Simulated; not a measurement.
A relaxation computed with an electronic-structure code, from input to last step.

```yaml
crystal:
  lattice:
    - [3.6203037118, 0.0, 0.0]
    - [0.0, 3.6203037118, 0.0]
    - [0.0, 0.0, 7.9770644584]
  atoms:
    - { symbol: Hf, position: [0.0, 0.5, 0.2754421341] }
    - { symbol: Hf, position: [0.5, 0.0, 0.7245578659] }
    - { symbol: Ge, position: [0.0, 0.0, 0.0] }
    - { symbol: Ge, position: [0.5, 0.5, 0.0] }
    - { symbol: S, position: [0.0, 0.5, 0.6188444677] }
    - { symbol: S, position: [0.5, 0.0, 0.3811555323] }
basis:
  ecutwfc: 420
kpoints:
  mp_grid: { grid: [10, 10, 6] }
hamiltonian:
  xc: pbesol
scf:
  occupations: { method: gaussian, width: 0.1 }
output:
  forces: true
  stress: true
  eigenvalues: true
relax:
  adjacent_minimum: "off"
  f_tol: 0.01
  max_steps: 30
  cell: { stress_tol: 0.1, fix: [volume] }
```

```bash
dft run input.yaml --threads 1 --pin off --max-ram 2560MiB --backend cpu --events-out ev --progress --plain --runs-dir out
```

Method: DFT PBEsol, scalar-relativistic, plane waves, PAW.

The volume is held at 1.03 times that of the relaxed cell.

Of 4 frames 3 are shown, positions in Å and forces in eV/Å; the SCF threshold varies from step to step. Steps run on the plane waves of an earlier cell, with a Pulay correction in the pressure. The basis is chosen afresh for the last frame, the zero of the energies, and at times for earlier ones too; energy and pressure can step there, also at an unchanged geometry. Where two frames share a geometry here, they differ by under 2 meV/atom and 0.3 GPa. The mark taken_back stands on steps that the optimiser undid.

```xyz
6
Lattice="3.6203 0.0000 0.0000 0.0000 3.6203 0.0000 0.0000 0.0000 7.9771" Properties=species:S:1:pos:R:3:forces:R:3 pbc="T T T" step=1 free_energy_over_end_meV_per_atom=0.04 pressure_GPa=-3.80
Hf    0.0000    1.8102    2.1972    0.0000    0.0000   -0.0520
Hf    1.8102    0.0000    5.7798    0.0000    0.0000    0.0520
Ge    0.0000    0.0000    0.0000    0.0000    0.0000    0.0000
Ge    1.8102    1.8102    0.0000    0.0000    0.0000    0.0000
S     0.0000    1.8102    4.9366    0.0000    0.0000    0.0155
S     1.8102    0.0000    3.0405    0.0000    0.0000   -0.0155
6
Lattice="3.6235 0.0000 0.0000 0.0000 3.6235 0.0000 0.0000 0.0000 7.9630" Properties=species:S:1:pos:R:3:forces:R:3 pbc="T T T" step=2 free_energy_over_end_meV_per_atom=0.10 pressure_GPa=-3.73 taken_back
Hf    0.0000    1.8118    2.1850    0.0000    0.0000    0.0630
Hf    1.8118    0.0000    5.7779    0.0000    0.0000   -0.0630
Ge    0.0000    0.0000    0.0000    0.0000    0.0000    0.0000
Ge    1.8118    1.8118    0.0000    0.0000    0.0000    0.0000
S     0.0000    1.8118    4.9346    0.0000    0.0000   -0.0333
S     1.8118    0.0000    3.0284    0.0000    0.0000    0.0333
6
Lattice="3.6211 0.0000 0.0000 0.0000 3.6211 0.0000 0.0000 0.0000 7.9734" Properties=species:S:1:pos:R:3:forces:R:3 pbc="T T T" step=4 free_energy_over_end_meV_per_atom=0.00 pressure_GPa=-3.77
Hf    0.0000    1.8106    2.1921    0.0000    0.0000    0.0025
Hf    1.8106    0.0000    5.7812    0.0000    0.0000   -0.0025
Ge    0.0000    0.0000    0.0000    0.0000    0.0000    0.0000
Ge    1.8106    1.8106    0.0000    0.0000    0.0000    0.0000
S     0.0000    1.8106    4.9361    0.0000    0.0000    0.0056
S     1.8106    0.0000    3.0373    0.0000    0.0000   -0.0056
```

Time: 3 min on 1 thread of Arm Neoverse V1 (shared host), peak memory 0.63 GiB.

Spin–orbit coupling is left out, which can shift energies with elements as heavy as these.